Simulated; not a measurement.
Input file:

```yaml
crystal:
  lattice:
    - [3.230412263, 0.0, 0.0]
    - [0.0, 3.230412263, 0.0]
    - [0.0, 0.0, 4.5506755403]
  atoms:
    - { symbol: Al, position: [0.5, 0.5, 0.5] }
    - { symbol: Ga, position: [0.0, 0.0, 0.0] }
    - { symbol: "N", position: [0.5, 0.0, 0.7382749166] }
    - { symbol: "N", position: [0.0, 0.5, 0.2617250834] }
basis:
  ecutwfc: 420
kpoints:
  mp_grid: { grid: [8, 8, 6] }
hamiltonian:
  xc: pbe
scf:
  occupations: { method: gaussian, width: 0.02 }
output:
  forces: true
  stress: true
  eigenvalues: true
relax:
  adjacent_minimum: "off"
  f_tol: 0.01
  max_steps: 30
  cell: { stress_tol: 0.1, fix: [volume] }
```

Command:
```bash
dft run input.yaml --threads 1 --pin off --max-ram 2560MiB --backend cpu --events-out ev --progress --plain --runs-dir out
```

These are results of DFT PBE, scalar-relativistic, plane waves, PAW, not measurements.

Part of what the program printed, abridged:

```
Pseudopotentials: kind: paw
Pseudopotential: Al, paw, valence charge 3, recommended cutoff 420 eV (normal)
Pseudopotential: Ga, paw, valence charge 13, recommended cutoff 420 eV (normal)
Pseudopotential: N, paw, valence charge 5, recommended cutoff 420 eV (normal)
Functional definition: PBE
Crystal: 4 atoms, lattice volume = 47.489 Å³
Basis set: ecut = 420 eV, 927 PW (Γ), exchange–correlation on 48×48×64 points (8 copies of the dense FFT grid, shifted against one another)
Bands: 17, of which v1, the nominal top of the filled ones, is band 13 counted from 1 (12 counted from 0)
Symmetry: 8 space group operations
Space group: P-4m2 (ITA 115), of the structure as read, at distance tolerance 3.6e-5 Å
k-points: 60 of 384 (time reversal used)
Initial density: superposition of atomic densities (neutral atoms: chi_scale 0, normalization atom), corrected by the library's trained network
Initial wavefunctions: pseudopotential atomic-orbital guess
Functional: x = pbe(κ = 0.804, μ = 0.21951497), c = pbe(β = 0.06672455)
SCF iter   1: F=—  HF=-5092.026668 eV  |F-HF|=—  |Δ(HF+E_count)|=         —  Δρ=1.01e-3  dr2=4.04e-4  ethr=1.77e-3  ⟨swp⟩=6.0  Hψ=5179  notcnv=0
SCF iter   2: F=—  HF=-5092.027228 eV  |F-HF|=—  |Δ(HF+E_count)|=   5.60e-4  Δρ=4.61e-4  dr2=3.75e-5  ethr=1.56e-6  ⟨swp⟩=2.1  Hψ=2359  notcnv=0
SCF iter   3: F=—  HF=-5092.027345 eV  |F-HF|=—  |Δ(HF+E_count)|=   1.17e-4  Δρ=1.30e-4  dr2=3.09e-6  ethr=1.44e-7  ⟨swp⟩=2.9  Hψ=1793  notcnv=0
SCF iter   4: F=—  HF=-5092.027355 eV  |F-HF|=—  |Δ(HF+E_count)|=   1.02e-5  Δρ=3.90e-5  dr2=1.71e-7  ethr=1.19e-8  ⟨swp⟩=2.0  Hψ=1800  notcnv=0
SCF iter   5: F=-5092.027356 eV  HF=-5092.027356 eV  |F-HF|=1.03e-8  |Δ(HF+E_count)|=   9.33e-7  Δρ=1.48e-5  dr2=4.16e-8  ethr=6.59e-10  ⟨swp⟩=2.0  Hψ=1800  notcnv=0
SCF iter   6: F=-5092.027356 eV  HF=-5092.027356 eV  |F-HF|=2.20e-9  |Δ(HF+E_count)|=   4.03e-8  Δρ=2.52e-6  dr2=1.24e-9  ethr=1.60e-10  ⟨swp⟩=2.4  Hψ=3719  notcnv=0
SCF 1 converged in 6 iterations: F = -5092.027356 eV  dr2 = 1.24e-9
relax step   1: F+E_penalty+E_count = -5092.02735586 eV  Δ(F+E_penalty+E_count) = +0.000e0 eV  max|allowed force component| = 9.608e-3 eV/Å  Δτ_max = 0.0000 Å  P = -9.419 GPa  Ω = 47.489 Å³  fix = [volume]  reactions: volume -9.419 GPa (6 SCF iters, dr2 threshold 1.00e-7 eV, accepted)
Initial density: handed on by an earlier stage of this run
Initial wavefunctions: pseudopotential atomic-orbital guess (no wavefunctions were taken with the density)
SCF iter   1: F=—  HF=-5092.027311 eV  |F-HF|=—  |Δ(HF+E_count)|=         —  Δρ=3.04e-6  dr2=1.59e-9  ethr=6.55e-8  ⟨swp⟩=3.0  Hψ=7817  notcnv=0
SCF iter   2: F=—  HF=-5092.027356 eV  |F-HF|=—  |Δ(HF+E_count)|=   4.49e-5  Δρ=2.08e-6  dr2=7.23e-10  ethr=6.13e-12  ⟨swp⟩=3.1  Hψ=2299  notcnv=0
SCF iter   3: F=-5092.027356 eV  HF=-5092.027356 eV  |F-HF|=2.45e-10  |Δ(HF+E_count)|=  9.48e-10  Δρ=7.62e-7  dr2=9.01e-11  ethr=2.78e-12  ⟨swp⟩=2.2  Hψ=1627  notcnv=0
SCF iter   4: F=-5092.027356 eV  HF=-5092.027356 eV  |F-HF|=3.64e-12  |Δ(HF+E_count)|=  2.80e-10  Δρ=1.67e-7  dr2=5.46e-12  ethr=1.00e-12  ⟨swp⟩=2.0  Hψ=1686  notcnv=0
SCF iter   5: F=-5092.027356 eV  HF=-5092.027356 eV  |F-HF|=1.82e-12  |Δ(HF+E_count)|=  1.82e-12  Δρ=5.51e-8  dr2=5.09e-13  ethr=1.00e-12  ⟨swp⟩=1.0  Hψ=1020  notcnv=0
SCF iter   6: F=-5092.027356 eV  HF=-5092.027356 eV  |F-HF|=0.00e0  |Δ(HF+E_count)|=  1.82e-12  Δρ=2.30e-8  dr2=9.82e-14  ethr=1.00e-12  ⟨swp⟩=1.0  Hψ=1020  notcnv=0
SCF iter   7: F=-5092.027356 eV  HF=-5092.027356 eV  |F-HF|=1.82e-12  |Δ(HF+E_count)|=  1.82e-12  Δρ=3.15e-9  dr2=1.58e-15  ethr=1.00e-12  ⟨swp⟩=1.1  Hψ=2286  notcnv=0
SCF 2 converged in 7 iterations: F = -5092.027356 eV  dr2 = 1.58e-15
SCF converged after 7 iterations
Free energy (F): -5092.027356 eV
Harris-Foulkes:  -5092.027356 eV  (|F-HF|=1.82e-12)
Internal energy: -5092.027356 eV  (E = F + TS)
E sigma→0 (E₀):  -5092.027356 eV
Fermi energy:    8.478644 eV
--- Per-component energies (eV) ---
  E_band       = -22.616551
  E_kinetic    = 399.704143
  E_local      = -2531.951150  (includes V_loc(G=0)·N_el)
  E_nonlocal   = 528.929631
  E_hartree    = 1140.200693
  E_xc         = -228.374286
  E_vxc        = -239.125208  (∫ρ·V_xc dr)
  E_paw        = -2715.097925  (= ΣΔE_a)
  E_vpaw       = -460.575494  (= ΣTr[D̂ρ^β])
  E_aug_tail   = 0.000140  (compensation charges beyond the density's cutoff)
  E_ewald      = -1685.438603
  E_smearing   =  0.000000  (= −TS)
--- Forces (eV/Å), atoms counted from 1 ---
  atom   1  Al     0.00000000     0.00000000     0.00000000
  atom   2  Ga     0.00000000     0.00000000     0.00000000
  atom   3  N      0.00000000     0.00000000    -0.00959340
  atom   4  N      0.00000000     0.00000000     0.00959340
--- Stress (GPa, compression-positive) ---
       -9.456989       0.000000       0.000000
        0.000000      -9.456989       0.000000
        0.000000       0.000000      -9.342640
  P = ⅓ Tr σ = -9.4189 GPa (-94.189 kbar)
--- Band table (eV; the first three rows and the last of 60) ---
  k-point 0: bands = ["-7.5468", "-6.5098", "-5.6874", "-5.6874", "-5.6460", "-5.5390", "-4.3310", "2.1187", "5.2374", "5.2374", "7.1739", "7.3634", "7.3634", "9.5938", "10.8803", "14.5068", "17.9903"]
  k-point 1: bands = ["-7.4480", "-6.5145", "-5.6886", "-5.6886", "-5.6437", "-5.5389", "-4.5500", "2.3975", "5.3495", "5.3495", "6.5486", "7.1980", "7.1980", "10.2666", "11.2067", "14.6242", "17.5137"]
  k-point 2: bands = ["-7.2012", "-6.5353", "-5.6911", "-5.6911", "-5.6346", "-5.5389", "-5.0084", "3.0667", "5.5066", "5.6575", "5.6575", "6.7881", "6.7881", "11.4578", "11.9402", "14.8144", "16.4461"]
  k-point 59: bands = ["-6.5094", "-6.5094", "-5.6849", "-5.5675", "-5.5472", "-4.1305", "-4.1305", "2.4195", "3.1714", "3.8070", "4.3775", "4.4548", "4.4548", "13.3676", "13.3676", "15.2756", "17.7230"]
--- Relaxed structure (1 steps of the walk, 1 accepted, 1 SCFs on fresh bases) ---
  F+E_penalty+E_count = -5092.02735586 eV   max|allowed force component| = 9.593e-3 eV/Å   (the final SCF, on the basis selected at the relaxed cell)
  cell:  # Å, volume = 47.4889 Å³
    - [3.230412263, 0.0, 0.0]
    - [0.0, 3.230412263, 0.0]
    - [0.0, 0.0, 4.5506755403]
  atoms:
    - { symbol: Al, position: [0.5, 0.5, 0.5] }
    - { symbol: Ga, position: [0.0, 0.0, 0.0] }
    - { symbol: N, position: [0.5, 0.0, 0.7382749166] }
    - { symbol: N, position: [0.0, 0.5, 0.2617250834] }
```

The relaxation met its thresholds.

Time: 9 s on 1 thread of Arm Neoverse V2, with other jobs on the host, peak memory 0.35 GiB.